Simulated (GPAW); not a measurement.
Runs of GPAW 26.7.0 on Ir. The structure is cubic, space group Fm-3m (No. 225). The conventional cell has a = 3.831 Å, b = 3.831 Å, c = 3.831 Å, α = 90.00°, β = 90.00°, γ = 90.00°. Ir (site symmetry m-3m) has 12 Ir at 2.71 Å as nearest neighbours. 

```csv
task,level,potentials or basis,spin,cell,k mesh,smearing,band path,band points,spin axis theta (degrees),spin axis phi (degrees),optimizer,gap on the mesh (eV),pressure (GPa),relaxed volume (Å³/atom)
single point,PBE,"GPAW PAW data sets (gpaw-data 1.2.1), pw",off,as given,12 × 12 × 12,gaussian 0.014 eV,-,-,-,-,-,none,9.8,-
band structure,r2SCAN,"GPAW PAW data sets (gpaw-data 1.2.1), pw","SOC, no magnetisation",as given,9 × 9 × 9,fermi-dirac 0.05 eV,"GXWKGLUWLK,UX",80,0,0,-,-,4.3,-
single point,PBE,"GPAW PAW data sets (gpaw-data 1.2.1), pw",off,as given,12 × 12 × 12,gaussian 0.023 eV,-,-,-,-,-,none,9.8,-
relaxation of cell and atoms,PBEsol+D3(BJ),"PAW data sets generated in the run's folder for this functional, pw",off,relaxed,12 × 12 × 12,fermi-dirac 0.05 eV,-,-,-,-,FIRE,none,0.2,(b)
relaxation of cell and atoms,PBEsol+D4,"PAW data sets generated in the run's folder for this functional, pw",off,relaxed,12 × 12 × 12,fermi-dirac 0.05 eV,-,-,-,-,LBFGS,none,-0.1,13.80
single point,PBE,"GPAW PAW data sets (gpaw-data 1.2.1), pw",off,as given,12 × 12 × 12,gaussian 0.018 eV,-,-,-,-,-,none,9.8,-
relaxation of cell and atoms,PBE+D3(BJ),"GPAW PAW data sets (gpaw-data 1.2.1), pw",off,relaxed,12 × 12 × 12,fermi-dirac 0.05 eV,-,-,-,-,BFGS,none,0.0,(a)
single point,PBE,"GPAW PAW data sets (gpaw-data 1.2.1), pw",off,as given,12 × 12 × 12,gaussian 0.024 eV,-,-,-,-,-,none,9.8,-
relaxation of cell and atoms,PBE+D4,"GPAW PAW data sets (gpaw-data 1.2.1), pw",off,relaxed to 5 GPa,12 × 12 × 12,fermi-dirac 0.05 eV,-,-,-,-,BFGS,none,5.0,-
single point,PBE,"GPAW PAW data sets (gpaw-data 1.2.1), pw",off,as given,12 × 12 × 12,gaussian 0.02 eV,-,-,-,-,-,none,9.8,-
band structure,r2SCAN,"GPAW PAW data sets (gpaw-data 1.2.1), pw",off,as given,12 × 12 × 12,fermi-dirac 0.05 eV,"GXWKGLUWLK,UX",60,-,-,-,-,4.4,-
single point,PBE,"GPAW PAW data sets (gpaw-data 1.2.1), pw",off,as given,12 × 12 × 12,gaussian 0.019 eV,-,-,-,-,-,none,9.8,-
```

Alike in all rows: cutoff (eV) 600.

Question: Estimate the missing entries.

Answer: (a) 14.10; (b) 13.69.

Caveats: the real-space grid changes only in steps as the cell moves (some runs); pairwise dispersion overbinds metals, which lowers pressure and volume (some runs); the PAW data sets were made with another functional, which shifts forces and pressure a little (some runs); spin-orbit coupling was added after a scalar SCF, so levels and gaps hold it while energy, forces, pressure and moments don't (some runs); this program's spin-orbit splittings come out too wide for heavy elements (some runs); spin-orbit coupling is left out, which moves the levels of the heavy elements (some runs).

A k mesh can miss the band edges, and rows without SOC leave out spin-orbit coupling on Ir.

A gap of «none» marks a metal or a gap under the smearing width.

Wall-clock times: PBE single point (6 runs), 7.7 to 8 s each; PBEsol+D3(BJ) cell relaxation, 17 s; PBE+D3(BJ) cell relaxation, 18 s; PBE+D4 cell relaxation, 23 s; r2SCAN band structure (2 runs), 25 to 33 s each. They ran on one thread of Arm Neoverse V2. The times give a sense of scale, and aren't a controlled comparison. The hosts were shared with other jobs, which can slow a run.
